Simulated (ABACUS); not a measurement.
# SiC (Moissanite 3C) (F-43m) in ABACUS: a series of runs

The runs below take SiC (Moissanite 3C) through single point, relaxation of cell and atoms, with LDA.

Everything below comes from runs of ABACUS 3.10.1. Logs are shortened: lines on timing, memory, paths and dates and some standing lists are left out, and cuts for length are marked.

## Step 1: The crystal as given

It takes space group F-43m (No. 216, cubic). Conventional cell: a = 4.358 Å, b = 4.358 Å, c = 4.358 Å, α = 90.00°, β = 90.00°, γ = 90.00°. Si (site symmetry -43m) is surrounded by 4 C at 1.89 Å. C (site symmetry -43m) has 4 Si at 1.89 Å as nearest neighbours.

## Step 2: Single point, LDA

INPUT reads:

```
INPUT_PARAMETERS
suffix              SiC
calculation         scf
basis_type          lcao
pseudo_dir          ./
orbital_dir         ./
symmetry            1
dft_functional      pz
ecutwfc             100
pseudo_rcut         10
nspin               1
nbands              14
ks_solver           genelpa
smearing_method     fd
smearing_sigma      0.00367493
scf_thr             1e-07
scf_nmax            100
mixing_type         broyden
mixing_beta         0.7
cal_force           1
cal_stress          1
out_mul             1
out_chg             1
out_pot             2
out_elf             1
```

STRU reads:

```
ATOMIC_SPECIES
Si 28.0850 Si.upf
C 12.0110 C.upf

NUMERICAL_ORBITAL
Si_confined-atom_7au_2s2p1d.orb
C_confined-atom_6au_2s2p1d.orb

LATTICE_CONSTANT
1.8897261246

LATTICE_VECTORS
0.0000000000 2.1790000000 2.1790000000
2.1790000000 0.0000000000 2.1790000000
2.1790000000 2.1790000000 0.0000000000

ATOMIC_POSITIONS
Direct

Si
0.0
1
0.0000000000 0.0000000000 0.0000000000 1 1 1

C
0.0
1
0.7500000000 0.7500000000 0.7500000000 1 1 1
```

KPT reads:

```
K_POINTS
0
Gamma
9 9 9 0 0 0
```

Potentials or basis: PseudoDojo NC SR 0.4.1 LDA stringent, DZP LCAO (the cutoffs set its grid).

Launch:

```sh
> OMP_NUM_THREADS=1 mpirun -np 4 abacus > log
```

running log:

```text
ABACUS v3.10.1

               Atomic-orbital Based Ab-initio Computation at UStc

 ------------------------------------------------------------------------------------

 READING GENERAL INFORMATION
                           global_out_dir = OUT.SiC/
                           global_in_card = INPUT
                               pseudo_dir = ./
                              orbital_dir = ./
                                    DSIZE = 4
                                    GSIZE = 1

 READING UNITCELL INFORMATION
                                    ntype = 2
                  lattice constant (Bohr) = 1.88973
              lattice constant (Angstrom) = 1

 READING ATOM TYPE 1
                               atom label = Si
                      L=0, number of zeta = 2
                      L=1, number of zeta = 2
                      L=2, number of zeta = 1
             number of atom for this type = 1

 READING ATOM TYPE 2
                               atom label = C
                      L=0, number of zeta = 2
                      L=1, number of zeta = 2
                      L=2, number of zeta = 1
             number of atom for this type = 1

                        TOTAL ATOM NUMBER = 2
DIRECT COORDINATES
    atom                   x                   y                   z     mag                  vx                  vy                  vz
taud_Si1            0.0000000000        0.0000000000        0.0000000000  0.0000        0.0000000000        0.0000000000        0.0000000000
taud_C1            0.7500000000        0.7500000000        0.7500000000  0.0000        0.0000000000        0.0000000000        0.0000000000

                          Volume (Bohr^3) = 139.636
                             Volume (A^3) = 20.6919

 Lattice vectors: (Cartesian coordinate: in unit of a_0)
                   +0              +2.179              +2.179
               +2.179                  +0              +2.179
               +2.179              +2.179                  +0
 Reciprocal vectors: (Cartesian coordinate: in unit of 2 pi/a_0)
            -0.229463           +0.229463           +0.229463
            +0.229463           -0.229463           +0.229463
            +0.229463           +0.229463           -0.229463
 The esolver type has been set to : ksdft_lcao

                PAO radial cut off (Bohr) = 10

 Read in pseudopotential file is Si.upf
                     pseudopotential type = NC
          exchange-correlation functional = SLAPWNOGXNOGC
                 nonlocal core correction = 1
                        valence electrons = 4
                                     lmax = 2
                           number of zeta = 2
                     number of projectors = 6
                           L of projector = 0
                           L of projector = 0
                           L of projector = 1
                           L of projector = 1
                           L of projector = 2
                           L of projector = 2
 XC functional updated to : pz
          exchange-correlation functional = PZ
                PAO radial cut off (Bohr) = 10

 Read in pseudopotential file is C.upf
                     pseudopotential type = NC
          exchange-correlation functional = SLAPWNOGXNOGC
                 nonlocal core correction = 1
                        valence electrons = 4
                                     lmax = 1
                           number of zeta = 2
                     number of projectors = 4
                           L of projector = 0
                           L of projector = 0
                           L of projector = 1
                           L of projector = 1
 XC functional updated to : pz
          exchange-correlation functional = PZ
     initial pseudo atomic orbital number = 8

 SETUP THE ELECTRONS NUMBER
            electron number of element Si = 4
      total electron number of element Si = 4
             electron number of element C = 4
       total electron number of element C = 4
            AUTOSET number of electrons:  = 8
                           occupied bands = 4
                                   NLOCAL = 26
                                   NBANDS = 14
                                   NBANDS = 14
                                   NLOCAL = 26

 SETUP THE PLANE WAVE BASIS
 energy cutoff for charge/potential (unit:Ry) = 400
            fft grid for charge/potential = [ 40, 40, 40 ]
                        fft grid division = [ 5, 5, 5 ]
        big fft grid for charge/potential = [ 8, 8, 8 ]
                                     nbxx = 128
                                     nrxx = 16000

 SETUP PLANE WAVES FOR CHARGE/POTENTIAL
                    number of plane waves = 18883
                         number of sticks = 931

 PARALLEL PW FOR CHARGE/POTENTIAL
     PROC   COLUMNS(POT)             PW
        1            233           4721
        2            232           4721
        3            233           4721
        4            233           4720
 --------------- sum -------------------
        4            931          18883
                            number of |g| = 230
                                  max |g| = 36.0149
                                  min |g| = 0.15796

[... 34 lines left out ...]
                                       C3 = 8
                                       C4 = 0
                                       C6 = 0
                                       S1 = 6
                                       S3 = 0
                                       S4 = 6
                                       S6 = 0
                              POINT GROUP = T_d
                                       C2 = 3
                                       C3 = 8
                                       C4 = 0
                                       C6 = 0
                                       S1 = 6
                                       S3 = 0
                                       S4 = 6
                                       S6 = 0
               POINT GROUP IN SPACE GROUP = T_d

 SETUP K-POINTS
                                    nspin = 1
                   Input type of k points = Monkhorst-Pack(Gamma)
                                   nkstot = 729
                       right hand lattice = 1
(for reciprocal lattice: )
                             BRAVAIS TYPE = 2
                     BRAVAIS LATTICE NAME = 02. Cubic I (body-centered)
                                    ibrav = 2
                       right hand lattice = 1
(for k-lattice: )
                             BRAVAIS TYPE = 2
                     BRAVAIS LATTICE NAME = 02. Cubic I (body-centered)
                                    ibrav = 2
                       right hand lattice = 1
                        ROTATION MATRICES = 48
                               nkstot_ibz = 35
K-POINTS REDUCTION ACCORDING TO SYMMETRY
     IBZ    DIRECT_X    DIRECT_Y    DIRECT_Z  WEIGHT  ibz2bz
       1  0.00000000  0.00000000  0.00000000  0.0014       0
       2  0.11111111  0.11111111  0.11111111  0.0110       1
       3  0.22222222  0.22222222  0.22222222  0.0110       2
       4  0.33333333  0.33333333  0.33333333  0.0110       3
       5  0.44444444  0.44444444  0.44444444  0.0110       4
       6  0.11111111  0.11111111  0.00000000  0.0082      10
[... 22 lines left out ...]
      29  0.44444444  0.33333333  0.11111111  0.0329     112
      30 -0.44444444  0.44444444  0.22222222  0.0658     113
[... 5 further k points ...]

                               nkstot now = 35
[... K-POINTS DIRECT COORDINATES: 35 rows ...]

           k-point number in this process = 35
       minimum distributed K point number = 35
[... stars of the k points ...]

[... K-POINTS CARTESIAN COORDINATES: 35 rows ...]

[... K-POINTS DIRECT COORDINATES: 35 rows ...]

 SETUP PLANE WAVES FOR WAVE FUNCTIONS
     energy cutoff for wavefunc (unit:Ry) = 100
              fft grid for wave functions = [ 40, 40, 40 ]
                    number of plane waves = 3287
                         number of sticks = 295

 PARALLEL PW FOR WAVE FUNCTIONS
     PROC   COLUMNS(POT)             PW
        1             74            823
        2             73            821
        3             74            821
        4             74            822
 --------------- sum -------------------
        4            295           3287

 SET NONLOCAL PSEUDOPOTENTIAL PROJECTORS
 SET NONLOCAL PSEUDOPOTENTIAL PROJECTORS
 max number of nonlocal projetors among all species is 6

 -------------------------------------------
 SELF-CONSISTENT
 -------------------------------------------

 SETUP SEARCHING RADIUS FOR PROGRAM TO SEARCH ADJACENT ATOMS
                  longest orb rcut (Bohr) = 7
   longest nonlocal projector rcut (Bohr) = 1.94
                     search radius (Bohr) = 17.9
              searching radius is (Bohr)) = 17.9
         searching radius unit is (Bohr)) = 1.89
                         PeriodicBoundary = 1
                        Radius(unit:lat0) = 9.46
                                   glayer = [ 5, 5, 5 ]
                             glayer_minus = [ 4, 4, 4 ]

Find the coordinate range of the input atom(unit:lat0).
                                  min_tau = [ -17.4, -17.4, -17.4 ]
                                  max_tau = [ 20.7, 20.7, 20.7 ]
                                BoxNumber = [ 9, 9, 9 ]

 SETUP EXTENDED REAL SPACE GRID FOR GRID INTEGRATION
                          real space grid = [ 40, 40, 40 ]
                 big cell numbers in grid = [ 8, 8, 8 ]
             meshcell numbers in big cell = [ 5, 5, 5 ]
                        extended fft grid = [ 12, 12, 12 ]
                dimension of extened grid = [ 33, 33, 33 ]
                            UnitCellTotal = 125
              Atom number in sub-FFT-grid = 2
    Local orbitals number in sub-FFT-grid = 26
                                ParaV.nnr = 13729
                                 init_chg = atomic

 LCAO ALGORITHM --------------- ION=   1  ELEC=   1--------------------------------

 Density error is 0.270469403751
----------------------------------------------------------
     Energy           Rydberg                 eV
----------------------------------------------------------
 E_KohnSham     -20.4638668339       -278.4251920546
 E_Harris       -19.3960272118       -263.8964886433
 E_Fermi        0.7005745944         9.5318063581
----------------------------------------------------------
[... 80 lines left out ...]
 Density error is 5.616351696e-09
----------------------------------------------------------
     Energy           Rydberg                 eV
----------------------------------------------------------
 E_KohnSham     -20.6113025951       -280.4311584951
 E_KS(sigma->0) -20.6113025947       -280.4311584903
 E_Harris       -20.6113025859       -280.4311583699
 E_band         1.9905845619         27.0832923921
 E_one_elec     5.5890895472         76.0434644736
 E_Hartree      2.2807637390         31.0313826422
 E_xc           -7.5499341110        -102.7221234343
 E_Ewald        -20.9312217695       -284.7838821670
 E_entropy(-TS) -0.0000000007        -0.0000000096
 E_descf        0.0000000000         0.0000000000
 E_exx          0.0000000000         0.0000000000
 E_Fermi        0.7356386424         10.0088772052
----------------------------------------------------------

 charge density convergence is achieved
 final etot is -280.4311585 eV
 EFERMI = 10.008877205 eV
The vacuum level is 8.0512013587 eV

 STATE ENERGY(eV) AND OCCUPATIONS    NSPIN == 1
 1/35 kpoint (Cartesian) = 0.0000 0.0000 0.0000 (617 pws)
       1       -5.98708     0.00274348
       2        9.26980     0.00274348
       3        9.26980     0.00274348
       4        9.26980     0.00274348
       5        16.4444    3.47118e-59
       6        16.4444    3.47118e-59
       7        16.4444    3.47118e-59
       8        16.5160    8.28990e-60
       9        23.8302        0.00000
      10        23.8302        0.00000
      11        26.3270        0.00000
      12        28.6751        0.00000
      13        28.6751        0.00000
      14        28.6751        0.00000
[... 66 lines left out ...]
       1       -5.68516      0.0164609
       2        8.40380      0.0164609
       3        8.68786      0.0164609
       4        8.68786      0.0164609
       5        15.6017    4.34201e-51
       6        17.2417    2.47270e-65
       7        17.3220    4.96158e-66
       8        17.3220    4.96158e-66
       9        21.4695        0.00000
      10        24.1895        0.00000
      11        27.4984        0.00000
      12        29.1733        0.00000
      13        29.1733        0.00000
      14        31.3239        0.00000

[... levels at 29 further k points ...]

 correction force for each atom along direction 1 is -0.00384897
 correction force for each atom along direction 2 is 0.00612629
 correction force for each atom along direction 3 is 0.00913453
------------------------------------------------------------------------------------------
 TOTAL-FORCE (eV/Angstrom)
------------------------------------------------------------------------------------------
                       Si1         0.0000000000         0.0000000000         0.0000000000
                        C1         0.0000000000         0.0000000000         0.0000000000
------------------------------------------------------------------------------------------

----------------------------------------------------------------
 TOTAL-STRESS (KBAR)
----------------------------------------------------------------
        -9.0471776589        -0.0000000000         0.0000000000
         0.0000000000        -9.0471776589         0.0000000000
        -0.0000000000         0.0000000000        -9.0471776589
----------------------------------------------------------------
 TOTAL-PRESSURE: -9.047178 KBAR

 --------------------------------------------
 !FINAL_ETOT_IS -280.4311584950523866 eV
 --------------------------------------------
```

Wall time 3.3 s (4 MPI ranks of Intel Xeon Platinum 8488C (Sapphire Rapids), shared host); peak memory 0.36 GiB.

Results:

| Item | Value |
| --- | --- |
| Free energy | -280.4312 eV |
| Pressure | -0.9 GPa |
| Band gap on the k mesh | 1.48 eV, indirect (least direct gap 4.63 eV) |
| Mulliken charges | Si +0.28; C -0.28 e |

Caveat: the atomic orbitals were generated for these runs and aren't a published set; Mulliken charges move with the basis; an odd mesh through Γ misses points on the zone boundary, where band edges often lie; the basis of atomic orbitals isn't converged, which shifts pressures, moduli and gaps.

## Step 3: Relaxation of cell and atoms, LDA

INPUT reads:

```
INPUT_PARAMETERS
suffix              SiC
calculation         cell-relax
basis_type          lcao
pseudo_dir          ./
orbital_dir         ./
latname             fcc
symmetry            1
dft_functional      pz
ecutwfc             100
pseudo_rcut         10
nspin               1
nbands              8
ks_solver           scalapack_gvx
smearing_method     fd
smearing_sigma      0.00367493
scf_thr             1e-07
scf_nmax            100
mixing_type         broyden
mixing_beta         0.7
cal_force           1
cal_stress          1
out_mul             1
relax_nmax          60
force_thr_ev        0.02
relax_method        cg
out_stru            1
stress_thr          1
```

STRU reads:

```
ATOMIC_SPECIES
Si 28.0850 Si.upf
C 12.0110 C.upf

NUMERICAL_ORBITAL
Si_confined-atom_7au_2s2p1d.orb
C_confined-atom_6au_2s2p1d.orb

LATTICE_CONSTANT
8.2354264511

ATOMIC_POSITIONS
Direct

Si
0.0
1
0.0000000000 0.0000000000 0.0000000000 1 1 1

C
0.0
1
0.2500000000 0.2500000000 0.2500000000 1 1 1
```

KPT is that of step 2.

Potentials or basis: PseudoDojo NC SR 0.4.1 LDA stringent, DZP LCAO (the cutoffs set its grid).

Launch:

```sh
> OMP_NUM_THREADS=1 mpirun -np 4 abacus > log
```

It took 8 s on 4 MPI ranks of Intel Xeon Platinum 8488C (Sapphire Rapids), shared host; peak memory 0.4 GiB.

The run converged. Its results:

| Property | Result |
| --- | --- |
| Free energy | -280.4314 eV |
| Relaxed volume | 10.30 Å³/atom |
| Relaxed cell | a = 3.077 Å, b = 3.077 Å, c = 3.077 Å, α = 60.00°, β = 60.00°, γ = 60.00° |
| Space group after relaxing (to 0.05 Å) | F-43m (No. 216) |
| Energy gained by relaxing | 0.1 meV/atom |
| Ionic steps | 3 |
| Pressure after relaxing | 0.0 GPa |
| Mulliken charges | Si +0.29; C -0.29 e |

The path:
```csv
step,energy change (eV),largest force (eV/Å),pressure (GPa),volume (Å³)
1,0.0000,0.0000,-0.90,20.69
2,0.0001,0.0000,1.00,20.51
3,-0.0002,0.0000,-0.01,20.61
```

Final structure:
```
Si C
1.0
    -2.17599    0.00000    2.17599
     0.00000    2.17599    2.17599
    -2.17599    2.17599    0.00000
Si C
1 1
Direct
  0.00000 0.00000 0.00000
  0.25000 0.25000 0.25000
```

Caveat: the atomic orbitals were generated for these runs and aren't a published set; Mulliken charges move with the basis; the basis of atomic orbitals isn't converged, which shifts pressures, moduli and gaps.

## Step 4: Comparison with measurements

Step 2. The gap isn't set beside the deposited one, since this odd mesh misses points on the zone boundary.
